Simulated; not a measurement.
# SiC (F-43m): relaxations under a series of pressures

Aim: relaxations under a series of pressures, for SiC (F-43m), run from a script.

Computed with the Python package of the program. Level of theory: DFT PBE, plane waves, PAW.

**What was measured.**

From “On-Demand CMOS-Compatible Fabrication of Ultrathin Self-Aligned SiC Nanowire Arrays”, 2018, pmc:6267454, for a powder of SiC: lattice constant a 4.3589 Å.

The runs below are set against these values where they give the same quantity.

## (1) The structure

It takes space group F-43m (No. 216, cubic). The conventional cell has a = 4.358 Å, b = 4.358 Å, c = 4.358 Å, α = 90.00°, β = 90.00°, γ = 90.00°. Around Si (site symmetry -43m) lie 4 C at 1.89 Å. C (site symmetry -43m) has 4 Si at 1.89 Å as nearest neighbours.

The script reads sic.extxyz:

```xyz
2
Lattice="0.0 2.179 2.179 2.179 0.0 2.179 2.179 2.179 0.0" Properties=species:S:1:pos:R:3 pbc="T T T"
Si    0.00000000    0.00000000    0.00000000
C     1.08950000    1.08950000    1.08950000
```

## (2) The script

sic_compress.py

```python
"""Volume and enthalpy of SiC against pressure."""

import dft as az
import numpy as np

ECUT = 420
XC = "pbe"
OCCUPATIONS = "gaussian"
SMEARING_WIDTH = 0.05
SCF_TOL = 1e-09

def edges_and_angles(cell):
    cell = np.asarray(cell)
    a, b, c = np.linalg.norm(cell, axis=1)
    cosines = cell[1] @ cell[2] / (b * c), cell[0] @ cell[2] / (a * c), cell[0] @ cell[1] / (a * b)
    return (a, b, c, *np.degrees(np.arccos(cosines)))

xtal = az.Crystal.from_extxyz("sic.extxyz")

model = (
    xtal.calculation()
    .basis(ECUT)  # a bare number is in eV
    .kpoints(8)  # the mesh must be finer for metals
    .pseudopotentials("paw")
    .functional(XC)
    .occupations(OCCUPATIONS, width=SMEARING_WIDTH)  # fractional filling near the Fermi level
    .scf(tolerance=SCF_TOL)
)

# H = F + PV, with 1 GPa A^3 = 1/160.21766 eV
rows = []
for pressure in [0, 2, 4, 6, 8]:
    result = model.relax(cell=True, pressure=pressure, force_tolerance=0.02).run(threads=1)
    cell = result.lattice.cell_ang
    n_atoms = len(result.lattice.sites)
    volume = abs(np.linalg.det(cell)) / n_atoms
    enthalpy = result.report["free_energy_ev"] / n_atoms + pressure * volume / 160.21766
    rows.append((pressure, volume, enthalpy, *edges_and_angles(cell)))
    print(f"{pressure} GPa done: {volume:.4f} A^3/atom")

print(" P (GPa)  V (A^3/atom)  H (eV/atom)     a       b       c")
for row in rows:
    print("{:8.1f} {:12.4f} {:14.5f} {:7.4f} {:7.4f} {:7.4f}".format(*row[:6]))
p, v = np.array([row[0] for row in rows], float), np.array([row[1] for row in rows])
print("mean bulk modulus between rows (GPa):", np.round(-np.diff(p) / np.diff(np.log(v)), 1))
```

## (3) Launch

Launch:

```sh
> python sic_compress.py
```

Standard output:

```text
DeckWarning: relax.cell: scf.convergence.dr2_threshold = 1e-9 eV is looser than the 2e-10 eV advised for a relaxation that steers and ends on the stress (1e-10 eV for each atom of the cell: 2). What an SCF threshold leaves in a stress goes as its square root, [...]
0 GPa done: 10.5017 A^3/atom
2 GPa done: 10.4040 A^3/atom
4 GPa done: 10.3131 A^3/atom
6 GPa done: 10.2249 A^3/atom
8 GPa done: 10.1396 A^3/atom
 P (GPa)  V (A^3/atom)  H (eV/atom)     a       b       c
     0.0      10.5017     -443.57958  3.0970  3.0970  3.0970
     2.0      10.4040     -443.44904  3.0873  3.0873  3.0873
     4.0      10.3131     -443.31973  3.0783  3.0783  3.0783
     6.0      10.2249     -443.19153  3.0695  3.0695  3.0695
     8.0      10.1396     -443.06450  3.0609  3.0609  3.0609
mean bulk modulus between rows (GPa): [213.9 227.9 232.9 238.6]
```

(Warnings from the package without file and line, shortened.)

Run time: 26 s. Hardware: 1 thread of Arm Neoverse N1, shared host; peak memory 0.35 GiB.

## (4) Run by run

One row for each of the 5 runs:

| run | pressure asked (GPa) | energy from run 1 (meV/atom) | final volume (Å³/atom) | pressure (GPa) | SCF cycles in all | CPU time (s) |
| --- | --- | --- | --- | --- | --- | --- |
| 1 | 0 | 0.00 | 10.50 | 0.00 | 29 | 6.2 |
| 2 | 2 | 0.67 | 10.40 | 2.02 | 19 | 3.8 |
| 3 | 4 | 2.37 | 10.31 | 3.99 | 19 | 3.9 |
| 4 | 6 | 5.14 | 10.22 | 5.99 | 22 | 4.1 |
| 5 | 8 | 8.80 | 10.14 | 8.00 | 33 | 7 |

## (5) Path of the relaxation of run 1

Relaxation path:

```csv
step,energy from step 1 (eV/cell),largest force component (eV/Å),pressure (GPa),volume (Å³)
1,0.0000,0.0000,3.27,20.69
2,-0.0021,0.0000,1.51,20.85
3,-0.0025,0.0000,0.03,21.00
4,-0.0032,0.0000,0.08,21.00
5,-0.0032,0.0000,0.00,21.00
6,-0.0033,0.0000,0.00,21.00
```

Step 1 is the start. Steps 4, 6 each repeat the geometry before them on a plane-wave basis chosen anew, so the energy can jump there without any move.

Lengths and angles in the start's conventional setting:

«Before» is this run's own start.

|  | before | after | change |
| --- | --- | --- | --- |
| a (Å) | 4.358 | 4.380 | +0.5 % |
| b (Å) | 4.358 | 4.380 | +0.5 % |
| c (Å) | 4.358 | 4.380 | +0.5 % |
| volume (Å³/atom) | 10.35 | 10.50 | +1.5 % |
| shortest distance (Å) | 1.887 | 1.896 | +0.5 % |
| space group (0.01 Å) | F-43m | F-43m | same |

Forces and stress were held to the start's 24 operations: a distortion of lower symmetry was not tested.

## (6) Path of the relaxation of run 5

The steps of the relaxation:

| step | E - E(step 1) (eV/cell) | largest force component (eV/Å) | pressure (GPa) | volume (Å³) |
| --- | --- | --- | --- | --- |
| 1 | 0.0000 | 0.0000 | 3.27 | 20.69 |
| 2 | 0.0062 | 0.0000 | 5.91 | 20.46 |
| 3 | 0.0138 | 0.0000 | 8.06 | 20.28 |
| 4 | 0.0135 | 0.0000 | 8.00 | 20.28 |
| 5 | 0.0141 | 0.0000 | 7.95 | 20.28 |
| 6 | 0.0143 | 0.0000 | 8.00 | 20.28 |
| 7 | 0.0143 | 0.0000 | 8.00 | 20.28 |

Step 1 is the start. Steps 5, 7 each repeat the geometry before them on a plane-wave basis chosen anew, so the energy can jump there without any move.

Lengths and angles in the start's conventional setting:

«Before» is this run's own start.

|  | before | after | change |
| --- | --- | --- | --- |
| a (Å) | 4.358 | 4.329 | -0.7 % |
| b (Å) | 4.358 | 4.329 | -0.7 % |
| c (Å) | 4.358 | 4.329 | -0.7 % |
| volume (Å³/atom) | 10.35 | 10.14 | -2.0 % |
| shortest distance (Å) | 1.887 | 1.874 | -0.7 % |
| space group (0.01 Å) | F-43m | F-43m | same |

The run keeps the 24 symmetry operations of the start, so it could not have lowered the symmetry.

Under a set pressure the enthalpy E + pV is minimised, so E itself may rise.

## (7) Results

| quantity | value |
| --- | --- |
| bulk modulus between neighbouring pressures | 213.9 to 238.6 GPa |
| runs compared | 5 |
| range of energy | 8.80 meV/atom |

In words: The crystal stiffens as it is compressed. The volume falls from 10.50 Å³ an atom at 0 GPa to 10.14 at 8 GPa, by 3.4 %. Between 0 and 2 GPa, -V dP/dV is about 214 GPa, a mean over that step. Measured lattice constant a of SiC: 4.3589 Å (powder; quoted in “On-Demand CMOS-Compatible Fabrication of Ultrathin Self-Aligned SiC Nanowire Arrays”, 2018, pmc:6267454). This calculation gives 4.380 Å (+0.5 %). That is the cell relaxed with PBE, without thermal expansion or zero-point motion. In run 1, over 3 moves the cell grew by 1.5 % in volume, and the space group stayed F-43m. In run 5, over 4 moves the cell shrank by 2.0 % in volume under the 8 GPa asked, and the space group stayed F-43m. Notes:
- At a fixed pressure a relaxation lowers the enthalpy F + PV, while F alone can rise.
- Symmetry holds the cell in this phase, so another phase that may be stable under pressure is not reached.
